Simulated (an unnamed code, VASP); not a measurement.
**One calculation of AlPt, two programs**

Contents of POSCAR:

```
AlPt
1.0
    3.0915460000      0.0000000000      0.0000000000
    0.0000000000      3.0915460000      0.0000000000
    0.0000000000      0.0000000000     21.7288650000
Al Pt
3 3
Direct
    0.0000000000      0.0000000000      0.3221521235
    0.0000000000      0.0000000000      0.4644304247
    0.0000000000      0.0000000000      0.6067087259
    0.5000000000      0.5000000000      0.3932912741
    0.5000000000      0.5000000000      0.5355695753
    0.5000000000      0.5000000000      0.6778478765
```

The input INCAR.step1:

```
SYSTEM = AlPt
PREC = Accurate
ENCUT = 520
ISMEAR = 1
SIGMA = 0.1
LREAL = .False.
LASPH = .True.
NELM = 100
LDIPOL = .True.
IDIPOL = 3
DIPOL = 0.5 0.5 0.500
NBANDS = 28
GGA = PE
ALGO = Normal
EDIFF = 1E-4
LWAVE = .True.
LCHARG = .False.
```

Contents of INCAR.step2:

```
SYSTEM = AlPt
PREC = Accurate
ENCUT = 520
EDIFF = 1E-7
ISMEAR = 1
SIGMA = 0.1
LREAL = .False.
LASPH = .True.
NELM = 100
ALGO = Normal
ISIF = 2
LWAVE = .False.
LCHARG = .False.
LDIPOL = .True.
IDIPOL = 3
DIPOL = 0.5 0.5 0.500
METAGGA = R2SCAN
LMIXTAU = .True.
NBANDS = 28
ISTART = 1
```

The input KPOINTS:

```
regular mesh
0
Gamma
  6 6 1
  0 0 0
```

Input for the unnamed code:

```yaml
crystal:
  lattice:
    - [3.091546, 0.0, 0.0]
    - [0.0, 3.091546, 0.0]
    - [0.0, 0.0, 21.728865]
  atoms:
    - { symbol: Al, position: [0.0, 0.0, 0.3221521234542163] }
    - { symbol: Pt, position: [0.5, 0.5, 0.39329127407252973] }
    - { symbol: Al, position: [0.0, 0.0, 0.4644304246908432] }
    - { symbol: Pt, position: [0.5, 0.5, 0.5355695753091567] }
    - { symbol: Al, position: [0.0, 0.0, 0.6067087259274702] }
    - { symbol: Pt, position: [0.5, 0.5, 0.6778478765457837] }
accuracy: medium
kpoints:
  mp_grid:
    grid: [6, 6, 1]
hamiltonian:
  xc: r2scan
efield:
  axis: 3
  dipole_correction: true
scf:
  max_iter: 100
  self_checks: low
  convergence:
    dr2_threshold: 1.0e-05
  lower_state_search: light
  occupations:
    method: cold
    width: 0.1
output:
  write_potential: true
  forces: true
```

Alike in both runs: task single point; functional r2SCAN; k mesh 6 × 6 × 1; no spin polarisation.

|  | VASP | unnamed code |
| --- | --- | --- |
| version | VASP 6.6.1 | unnamed code |
| potentials or method | VASP PAW PBE potentials, release 64 (Al, Pt) | plane waves, PAW |
| plane-wave cutoff (eV) | 520 | 500 |
| occupations | methfessel-paxton of order 1, width 0.1 eV | cold, width 0.1 eV |
| valence electrons in the cell | 39 | 63 |

VASP gave:

| Quantity | Value |
| --- | --- |
| gap on the k mesh at the Fermi level (eV) | none |
| rms of the force components (eV/Å) | 0.516 |

Problem. What did the unnamed code give for the same quantities?

Solution. gap on the k mesh at the Fermi level (eV): none; rms of the force components (eV/Å): 0.520.

A gap of «none» marks a metal or a gap that the smearing closes. The two sets of potentials don't hold the same shells in valence. The unnamed code warned: «force_scf_threshold_loose».

Caveats: the PAW data sets were made with another functional, which shifts forces and pressure a little (VASP). Spin-orbit coupling is left out, which matters for the levels of Pt.
